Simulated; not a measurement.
# SiO2 (I-42d) in the unnamed code: settings compared

Aim: see how the results for SiO2 move with the level of theory and the settings. Levels: HSE06, PBE0. Tasks: band structure.

Everything below comes from runs of the unnamed code. Logs are shortened: lines on timing, memory, paths and dates and some standing lists are left out, and cuts for length are marked.

## 1. Starting point

Symmetry: I-42d, No. 122, tetragonal system. Conventional cell: a = 4.955 Å, b = 4.955 Å, c = 7.311 Å, α = 90.00°, β = 90.00°, γ = 90.00°. Si (site symmetry -4) is surrounded by 4 O at 1.61 Å. Around O (site symmetry 2) lie 2 Si at 1.61 Å.

The cell comes from a database or a generator and needn't be the stable form of this composition.

## 2. Band structure, HSE06

File input:

```
crystal:
  lattice:
    - [-2.4772904627, 2.4772904627, 3.6556712422]
    - [2.4772904627, -2.4772904627, 3.6556712422]
    - [2.4772904627, 2.4772904627, -3.6556712422]
  atoms:
    - { symbol: Si, position: [0.75, 0.25, 0.5] }
    - { symbol: Si, position: [0.0, 0.0, 0.0] }
    - { symbol: O, position: [0.875, 0.02821387, 0.65321387] }
    - { symbol: O, position: [0.77821387, 0.125, 0.15321387] }
    - { symbol: O, position: [0.97178613, 0.625, 0.84678613] }
    - { symbol: O, position: [0.375, 0.22178613, 0.34678613] }
hamiltonian:
  xc: hse06
  pseudopotentials: { kind: paw }
kpoints:
  mp_grid: { grid: [6, 6, 6] }
  band_path:
    path:
      - [[0.0, 0.0, 0.0], [0.0, 0.0, 0.5], [-0.2296093669, 0.2296093669, 0.5], [-0.3648046834, 0.3648046834, 0.3648046834], [0.0, 0.0, 0.0], [0.5, 0.5, -0.5], [0.3648046834, 0.6351953166, -0.3648046834], [0.0, 0.5, 0.0], [0.25, 0.25, 0.25], [0.5, 0.5, -0.2296093669], [0.5, 0.5, -0.5]]
      - [[0.0, 0.0, 0.5], [0.25, 0.25, 0.25]]
    npoints: 4
scf:
  occupations: { method: fermi_dirac, width: 0.05 }
  n_extra_bands: 15
output:
  forces: true
  stress: true
  eigenvalues: true
  fatbands: false
```

Potentials or basis: unnamed-code PAW.

What it wrote:

```text
Warning: output.stress: scf.convergence.dr2_threshold = 1e-7 eV (the SCF's general default) is looser than the 6e-10 eV advised for a printed stress (1e-10 eV for each atom of the cell: 6). What an SCF threshold leaves in a stress goes as its square root, and in the free energy as the threshold itself, and one threshold admits the most on a small cell: of the crystals measured, under no hybrid functional and no lock of the moments, on runs that ended without the residual-converged pass, on stresses that held no estimate of that error, the worst erred by over 100 MPa in a component at 1e-7 eV an atom and by under 5 at 1e-10. Set scf.convergence.dr2_threshold to 6e-10 eV or tighter. The threshold is an SCF's pass mark: one that does not reach it within its budget of iterations ends unconverged, or closes short of it on a stop that the run arms, and scf.convergence.dr2_threshold's page says what that costs each kind of run
Warning: output.stress: scf.exx.energy_threshold = 1e-6 eV is looser than the 6e-8 eV advised for a stress under a hybrid functional (1e-8 eV for each atom of the cell: 6). Every SCF of the exchange loop can meet its threshold on dr2 while the loop round them stops early: no threshold on dr2 bounds what that leaves in the stress. Set scf.exx.energy_threshold to 6e-8 eV or tighter. The threshold is the loop's pass mark: a loop that does not reach it within its budget of cycles ends unconverged, and scf.exx.energy_threshold's page has the law
scf.n_extra_bands = 15 over 16 filled bands (N_el = 32.0): the run solves 31 bands
GPUs: using 1 of 1 available (devices: 1).
Engine: dft, x86_64-unknown-linux-gnu
Pseudopotentials: kind: paw
Pseudopotential: Si, paw, valence charge 4, recommended cutoff 420 eV (normal), Si.paw
Pseudopotential: O, paw, valence charge 6, recommended cutoff 420 eV (normal), O.paw
Functional definition: HSE06
  parameter a = 0.25
  parameter omega = 0.11/bohr
  exchange = pbe_x - a*pbe_x_sr(omega) + a*exact_x_sr(omega)
  correlation = pbe_c
device memory: the entry about to start is reckoned to put 1.2 GiB on a device that reports 64.1 GiB free (of which the cap on the GPU budget leaves the run 18.0 GiB)
GPU FFT provider: cuFFT
GPU libraries: cuBLAS 13.8.2, cuFFT 12.4.0, cuSOLVER 12.3.4
Crystal: 6 atoms, lattice volume = 89.739 Å³
Basis set: ecut = 420 eV, 1769 PW (Γ), exchange–correlation on 72×72×72 points (8 copies of the dense FFT grid, shifted against one another)
Bands: 31, of which v1, the nominal top of the filled ones, is band 16 counted from 1 (15 counted from 0)
Symmetry: 8 space group operations
Space group: I-42d (ITA 122), of the structure as read, at distance tolerance 4.5e-5 Å
k-points: 30 of 216 (time reversal used)
Non-local potential: Si, projectors of the file, l = 0: 2, l = 1: 2, l = 2: 2
Non-local potential: O, projectors of the file, l = 0: 2, l = 1: 2, l = 2: 1
PAW form: soft (Blöchl's): semilocal exchange-correlation on the pseudo side does not see the compensation charge
PAW frozen core: Si, regenerated for the run's functional, and the local potential with it (the file was generated under x = pbe(κ = 0.804, μ = 0.2195149727645171), c = pbe(β = 0.06672455060314922))
PAW frozen core: O, regenerated for the run's functional, and the local potential with it (the file was generated under x = pbe(κ = 0.804, μ = 0.2195149727645171), c = pbe(β = 0.06672455060314922))
PAW one-centre angular grid: Si, 110 points (default); XC on 64 Gauss nodes
PAW one-centre angular grid: O, 110 points (default); XC on 96 Gauss nodes
Initial density: superposition of atomic densities (neutral atoms: chi_scale 0, normalization atom), corrected by the library's trained network
Initial wavefunctions: pseudopotential atomic-orbital guess
GPU buffer pool allocated for 46656 grid points (all kernels)
GPU transforms: local potential and band sums: pruned to the plane-wave sphere, on 36×36×36
Functional: x = pbe(κ = 0.804, μ = 0.2195149727645171), c = pbe(β = 0.06672455060314922), warm-up for x = pbe(κ = 0.804, μ = 0.2195149727645171) + 0.25 (exact − pbe) at short range (hse, ω = 0.20786987370883472 Å⁻¹), c = pbe(β = 0.06672455060314922); HSE06 as pw.x's `hse` composes it (authors' and Libxc's form: `xc: wpbeh`)
SCF iter   1: F=—  HF=-3548.172108 eV  |F-HF|=—  |Δ(HF+E_count)|=         —  Δρ=9.54e-4  dr2=2.34e-4  ethr=1.77e-3  ⟨swp⟩=2.0  Hψ=6950  notcnv=0
preconditioner: auto → none  [insulator: Δε(μ)=5.923 eV  Ē_g=19.559 eV  σ=0.050 eV  W_gap=1.00  n_scr=14 (ndim 8)  ℏωp=22.2 eV  f_vac=0.253  D(μ)=0.00/eV (n_scr^D=0)]
SCF iter   2: F=-3548.173776 eV  HF=-3548.173325 eV  |F-HF|=4.51e-4  |Δ(HF+E_count)|=   1.22e-3  Δρ=4.70e-4  dr2=5.22e-5  ethr=7.31e-7  ⟨swp⟩=4.8  Hψ=2048  notcnv=0  defer=7
SCF 1 stopped early in 2 iterations: F = -3548.173776 eV  dr2 = 5.22e-5
device memory: the entry about to start is reckoned to put 1.7 GiB (of the 1.8 GiB reckoned in all, the device holds 0.1 GiB already) on a device that reports 63.8 GiB free (of which the cap on the GPU budget leaves the run 17.9 GiB)
GPU FFT provider: cuFFT
GPU libraries: cuBLAS 13.8.2, cuFFT 12.4.0, cuSOLVER 12.3.4
Initial density: handed on by an earlier stage of this run
Initial wavefunctions: those handed on with the density
GPU buffer pool allocated for 46656 grid points (all kernels)
GPU transforms: local potential and band sums: pruned to the plane-wave sphere, on 36×36×36
Functional: x = pbe(κ = 0.804, μ = 0.2195149727645171) + 0.25 (exact − pbe) at short range (hse, ω = 0.20786987370883472 Å⁻¹), c = pbe(β = 0.06672455060314922); HSE06 as pw.x's `hse` composes it (authors' and Libxc's form: `xc: wpbeh`)
Exchange kernel: α = 0.2500, screened, ω = 0.2079 Å⁻¹, Wigner–Seitz truncation, v(0) = 1046.9273 eV·Å³, q-mesh 6×6×6, nearest image of the exchange supercell L = 29.73 Å, pair-density grid 20×20×20, without the augmentation charges, whose exchange is taken in its separable form by FFT convolution over the k-point mesh (sized by the pseudopotential files, 30×30×27 at the most), smooth part of the exact exchange by density-matrix convolution in up to 4.51 GiB of GPU memory as planned if the GPU has room (build and FFT work areas not counted)
Frozen-core exchange: fock
SCF iter   1: F=—  HF=-3548.894680 eV  |F-HF|=—  |Δ(HF+E_count)|=         —  Δρ=6.35e-3  dr2=2.74e-2  ethr=1.63e-6  ⟨swp⟩=10.6  Hψ=4753  notcnv=0
preconditioner: auto → none  [insulator: Δε(μ)=7.716 eV  Ē_g=22.131 eV  σ=0.050 eV  W_gap=1.00  n_scr=14 (ndim 8)  ℏωp=22.2 eV  f_vac=0.251  D(μ)=0.00/eV (n_scr^D=0)]
SCF iter   2: F=—  HF=-3548.885930 eV  |F-HF|=—  |Δ(HF+E_count)|=   8.75e-3  Δρ=3.55e-3  dr2=4.61e-3  ethr=1.63e-6  ⟨swp⟩=4.0  Hψ=2742  notcnv=0
SCF iter   3: F=—  HF=-3548.894674 eV  |F-HF|=—  |Δ(HF+E_count)|=   8.74e-3  Δρ=1.42e-3  dr2=1.81e-3  ethr=1.63e-6  ⟨swp⟩=4.6  Hψ=2015  notcnv=0  defer=8
iter 4 solved again at ethr=1.54e-8 eV; its pass at ethr=1.63e-6 eV (dr2=4.93e-6 eV) is discarded
SCF iter   4: F=—  HF=-3548.894093 eV  |F-HF|=—  |Δ(HF+E_count)|=   5.80e-4  Δρ=1.11e-4  dr2=2.16e-5  ethr=1.54e-8  ⟨swp⟩=4.1  Hψ=4441  notcnv=0  defer=1
SCF iter   5: F=—  HF=-3548.894191 eV  |F-HF|=—  |Δ(HF+E_count)|=   9.78e-5  Δρ=1.58e-4  dr2=1.91e-5  ethr=1.54e-8  ⟨swp⟩=5.3  Hψ=2038  notcnv=0  defer=6
SCF iter   6: F=-3548.894185 eV  HF=-3548.894186 eV  |F-HF|=1.13e-6  |Δ(HF+E_count)|=   5.50e-6  Δρ=4.05e-5  dr2=2.18e-6  ethr=1.54e-8  ⟨swp⟩=3.5  Hψ=1942  notcnv=0
SCF 2 stopped early in 6 iterations: F = -3548.894185 eV  dr2 = 2.18e-6
  Residual-converged pass: ⟨swp⟩=4.0  Hψ=1999  notcnv=0  max |occ|·‖R‖ = 6.6e-6 eV (tolerance 6.7e-6 eV)  dr2=2.20e-6  dr2_onsite=4.10e-8  max |Δocc| = 0.0e0
hybrid outer 1: dexx = +1.029e-2 eV, tail = 1.75e-5 eV
GPU FFT provider: cuFFT
GPU libraries: cuBLAS 13.8.2, cuFFT 12.4.0, cuSOLVER 12.3.4
GPU buffer pool allocated for 46656 grid points (all kernels)
GPU transforms: local potential and band sums: pruned to the plane-wave sphere, on 36×36×36
Exchange kernel: α = 0.2500, screened, ω = 0.2079 Å⁻¹, Wigner–Seitz truncation, v(0) = 1046.9273 eV·Å³, q-mesh 6×6×6, nearest image of the exchange supercell L = 29.73 Å, pair-density grid 20×20×20, without the augmentation charges, whose exchange is taken in its separable form by FFT convolution over the k-point mesh (sized by the pseudopotential files, 30×30×27 at the most), smooth part of the exact exchange by density-matrix convolution in up to 4.51 GiB of GPU memory as planned if the GPU has room (build and FFT work areas not counted)
Frozen-core exchange: fock
SCF iter   1: F=—  HF=-3548.894285 eV  |F-HF|=—  |Δ(HF+E_count)|=         —  Δρ=3.59e-5  dr2=3.91e-7  ethr=2.73e-7  ⟨swp⟩=6.7  Hψ=2206  notcnv=0
preconditioner: auto → none  [insulator: Δε(μ)=7.706 eV  Ē_g=22.103 eV  σ=0.050 eV  W_gap=1.00  n_scr=14 (ndim 8)  ℏωp=22.2 eV  f_vac=0.258  D(μ)=0.00/eV (n_scr^D=0)]
SCF iter   2: F=—  HF=-3548.894285 eV  |F-HF|=—  |Δ(HF+E_count)|=   2.81e-7  Δρ=1.48e-5  dr2=1.21e-7  ethr=1.16e-9  ⟨swp⟩=4.0  Hψ=2215  notcnv=0
SCF iter   3: F=—  HF=-3548.894285 eV  |F-HF|=—  |Δ(HF+E_count)|=   1.38e-8  Δρ=2.50e-6  dr2=2.98e-8  ethr=3.16e-10  ⟨swp⟩=3.1  Hψ=1662  notcnv=0
SCF iter   4: F=—  HF=-3548.894286 eV  |F-HF|=—  |Δ(HF+E_count)|=   2.04e-7  Δρ=5.56e-6  dr2=2.11e-8  ethr=4.31e-12  ⟨swp⟩=5.9  Hψ=3358  notcnv=0  defer=17
SCF iter   5: F=-3548.894286 eV  HF=-3548.894286 eV  |F-HF|=8.13e-10  |Δ(HF+E_count)|=   6.20e-9  Δρ=1.24e-6  dr2=1.29e-9  ethr=4.31e-12  ⟨swp⟩=4.2  Hψ=2190  notcnv=0  defer=1
SCF 3 converged in 5 iterations: F = -3548.894286 eV  dr2 = 1.29e-9
  Residual-converged pass: ⟨swp⟩=2.9  Hψ=1488  notcnv=0  max |occ|·‖R‖ = 7.6e-7 eV (tolerance 7.7e-7 eV)  dr2=1.29e-9  dr2_onsite=4.38e-11  max |Δocc| = 0.0e0
hybrid outer 2: dexx = +2.134e-7 eV, tail = 6.20e-9 eV, Δε = 1.06e-3 eV (about 2.38e-5 eV left of the loop's levels), ΔF = 3.39e-3 eV/Å (tail 3.11e-4)
device memory: the entry about to start is reckoned to put 0.7 GiB on a device that reports 66.7 GiB free (of which the cap on the GPU budget leaves the run 18.0 GiB)
NSCF: frozen V_eff on 46 k-points, pencils in batches of 32, up to order 140
hybrid SCF converged: 2 outer / 11 inner (+2 warm-up), last move |dexx| = 2.13e-7 eV, tail = 6.20e-9 eV
Stability not checked: this state was not tested for a lower state beside it, because the functional holds exact exchange (a hybrid, or Hartree-Fock), whose exchange loop this test does not read (fock_operator; see scf.lower_state_search)
Free energy (F): -3548.894286 eV
Frozen-core exchange: fock
Harris-Foulkes:  -3548.894286 eV  (|F-HF|=8.13e-10)
Internal energy: -3548.894286 eV  (E = F + TS)
E sigma→0 (E₀):  -3548.894286 eV
Fermi energy:    3.369928 eV
--- Per-component energies (eV) ---
  E_band       = -246.633296
  E_kinetic    = 810.009028
  E_local      = -2347.910500  (includes V_loc(G=0)·N_el)
  E_nonlocal   = 234.997115
  E_hartree    = 872.751356
  E_xc         = -328.708467
  E_vxc        = -378.593385  (∫ρ·V_xc dr)
  E_exx        = -92.219365  (= α·E_x^exact, valence–valence)
  E_paw        = -1651.591888  (= ΣΔE_a)
  E_vpaw       = -126.208370  (= ΣTr[D̂ρ^β])
  E_aug_tail   = 0.010391  (compensation charges beyond the density's cutoff)
  E_ewald      = -1046.007085
  E_core_change = -0.224872  (= ΣΔE_core)
  E_smearing   = -0.000000  (= −TS)
  E_closure    = 0.000000  (closes the sum)
  Σ components = -3548.894286   (vs F -3548.894286, Δ=-4.55e-13)
--- Forces (eV/Å), atoms counted from 1 ---
  atom   1  Si     0.00000000     0.00000000    -0.00000000
  atom   2  Si     0.00000000    -0.00000000    -0.00000000
  atom   3  O      0.05472032     0.00000000     0.00000000
  atom   4  O     -0.00000000     0.05472032     0.00000000
  atom   5  O     -0.00000000    -0.05472032    -0.00000000
  atom   6  O     -0.05472032     0.00000000     0.00000000
  max |Σ_I F_I| component: 6.94e-18 eV/Å
--- Stress (GPa, compression-positive) ---
       -0.031900       0.000000       0.000000
        0.000000      -0.031900       0.000000
        0.000000       0.000000       0.023443
  P = ⅓ Tr σ = -0.0135 GPa (-0.135 kbar)
--- Band table (eV; the first three rows and the last of 30) ---
  k-point 0: bands = ["-21.2970", "-19.1211", "-19.1211", "-19.0563", "-10.1983", "-6.2951", "-6.2951", "-6.0164", "-3.2588", "-2.8047", "-2.1876", "-2.1876", "-2.1370", "-1.2888", "-0.5479", "-0.5479", "7.1577", "10.2660", "12.2453", "12.2453", "12.2838", "13.4448", "13.4448", "14.3573", "14.9975", "15.4750", "16.6576", "16.6576", "17.2383", "17.5429", "18.6336"]
  k-point 1: bands = ["-21.1782", "-19.3086", "-19.1277", "-19.0709", "-9.9001", "-6.5423", "-6.1437", "-5.8625", "-3.3306", "-2.7006", "-2.5190", "-2.2540", "-2.2124", "-1.2390", "-0.6363", "-0.6294", "7.7443", "10.6336", "11.5113", "11.9298", "12.9999", "13.0407", "13.3945", "14.0702", "15.2117", "15.2409", "16.8108", "17.2174", "17.6321", "17.7917", "19.0636"]
  k-point 2: bands = ["-20.8399", "-19.7759", "-19.1374", "-19.1044", "-9.1186", "-7.1713", "-5.7900", "-5.6179", "-3.4687", "-3.0315", "-2.6117", "-2.5852", "-2.0663", "-1.2624", "-0.8324", "-0.7922", "9.1310", "11.0791", "11.3175", "11.7564", "12.9211", "13.1074", "13.1440", "13.5388", "14.5268", "15.4258", "16.4414", "17.1822", "18.2044", "18.5227", "19.5891"]
  k-point 29: bands = ["-20.3269", "-20.3269", "-19.1559", "-19.1559", "-7.9125", "-7.9125", "-5.6397", "-5.6397", "-3.1750", "-3.1750", "-2.7404", "-2.7404", "-2.1228", "-2.1228", "-0.8786", "-0.8786", "10.2510", "10.2510", "11.7434", "11.7434", "13.3276", "13.3276", "14.4066", "14.4066", "15.3258", "15.3258", "15.7835", "15.7835", "18.1952", "18.1952", "19.6089"]
```

It took 2.2 min on 1 × NVIDIA H100 80GB HBM3 with 2 threads of AMD EPYC 7R13 (Zen 3), shared host; peak memory 3.2 GiB.

What came out:

```
Free energy             : -3548.8943 eV
Pressure                : 0.0 GPa
Largest force           : 0.055 eV/Å
Band gap on the k mesh  : 7.71 eV, direct
Band gap along the path : 7.71 eV, direct
```

Forces on the atoms (eV/Å):
```
Si   0.000  0.000  0.000
Si   0.000  0.000  0.000
O    0.055  0.000  0.000
O    0.000  0.055  0.000
O    0.000 -0.055  0.000
O   -0.055  0.000  0.000
```

Levels at the corners of the path, in eV from the valence-band top:
```tsv
point	band 12	band 13	band 14	band 15	band 16	band 17	band 18	band 19	band 20	band 21
Γ	-1.64	-1.59	-0.74	0.00	0.00	7.71	10.81	12.79	12.79	12.83
X	-2.20	-1.04	-1.04	-0.35	-0.35	11.02	11.02	12.35	12.35	13.24
Y	-2.03	-1.13	-1.13	-0.49	-0.49	11.39	11.39	11.67	11.67	12.99
S	-1.65	-1.49	-1.20	-0.67	-0.27	11.13	11.26	11.26	12.18	13.17
Γ	-1.64	-1.59	-0.74	0.00	0.00	7.71	10.81	12.79	12.79	12.83
Z	-2.19	-1.57	-1.57	-0.33	-0.33	10.80	10.80	12.29	12.29	13.88
S1	-1.65	-1.49	-1.20	-0.67	-0.27	11.13	11.26	11.26	12.18	13.17
N	-1.70	-1.58	-0.82	-0.51	-0.15	10.22	10.76	11.63	12.32	12.95
P	-1.95	-1.06	-1.06	-0.47	-0.47	11.39	11.39	11.57	11.57	13.44
Y1	-2.03	-1.13	-1.13	-0.49	-0.49	11.39	11.39	11.67	11.67	12.99
Z	-2.19	-1.57	-1.57	-0.33	-0.33	10.80	10.80	12.29	12.29	13.88
X	-2.20	-1.04	-1.04	-0.35	-0.35	11.02	11.02	12.35	12.35	13.24
P	-1.95	-1.06	-1.06	-0.47	-0.47	11.39	11.39	11.57	11.57	13.44
```

Caveat: the pressure holds a Pulay correction of +0.4 GPa for the finite cutoff; the PAW data sets come from PBE, with cores solved anew for the run's functional, which leaves a small shift of forces and pressure; the thresholds are loose for stress.

## 3. Band structure, PBE0

input: that of step 2 with these lines changed.

```diff
@@ -13,3 +13,3 @@
 hamiltonian:
-  xc: hse06
+  xc: pbe0
   pseudopotentials: { kind: paw }
```

Potentials or basis: unnamed-code PAW.

It took 2.3 min on 1 × NVIDIA H100 80GB HBM3 with 2 threads of AMD EPYC 7R13 (Zen 3), shared host; peak memory 3.2 GiB.

It converged, with:

| Property | Result |
| --- | --- |
| Free energy | -3549.5930 eV |
| Pressure | -0.1 GPa |
| Largest force | 0.061 eV/Å |
| Band gap on the k mesh | 8.48 eV, direct |
| Band gap along the path | 8.48 eV, direct |

Forces on the atoms (eV/Å):
```
Si   0.000  0.000  0.000
Si   0.000  0.000  0.000
O    0.061  0.000  0.000
O    0.000  0.061  0.000
O    0.000 -0.061  0.000
O   -0.061  0.000  0.000
```

Levels at the corners of the path, in eV from the valence-band top:
```tsv
point	band 12	band 13	band 14	band 15	band 16	band 17	band 18	band 19	band 20	band 21
Γ	-1.64	-1.59	-0.74	0.00	0.00	8.48	11.60	13.59	13.59	13.62
X	-2.21	-1.05	-1.05	-0.35	-0.35	11.81	11.81	13.14	13.14	14.03
Y	-2.04	-1.14	-1.14	-0.49	-0.49	12.18	12.18	12.46	12.46	13.79
S	-1.65	-1.50	-1.20	-0.67	-0.28	11.91	12.05	12.05	12.97	13.96
Γ	-1.64	-1.59	-0.74	0.00	0.00	8.48	11.60	13.59	13.59	13.62
Z	-2.20	-1.58	-1.58	-0.33	-0.33	11.58	11.58	13.08	13.08	14.66
S1	-1.65	-1.50	-1.20	-0.67	-0.28	11.91	12.05	12.05	12.97	13.96
N	-1.71	-1.59	-0.82	-0.51	-0.15	11.01	11.54	12.41	13.11	13.74
P	-1.96	-1.06	-1.06	-0.47	-0.47	12.16	12.16	12.36	12.36	14.24
Y1	-2.04	-1.14	-1.14	-0.49	-0.49	12.18	12.18	12.46	12.46	13.79
Z	-2.20	-1.58	-1.58	-0.33	-0.33	11.58	11.58	13.08	13.08	14.66
X	-2.21	-1.05	-1.05	-0.35	-0.35	11.81	11.81	13.14	13.14	14.03
P	-1.96	-1.06	-1.06	-0.47	-0.47	12.16	12.16	12.36	12.36	14.24
```

Caveat: the pressure holds a Pulay correction of +0.4 GPa for the finite cutoff; the PAW data sets come from PBE, with cores solved anew for the run's functional, which leaves a small shift of forces and pressure; the thresholds are loose for stress.
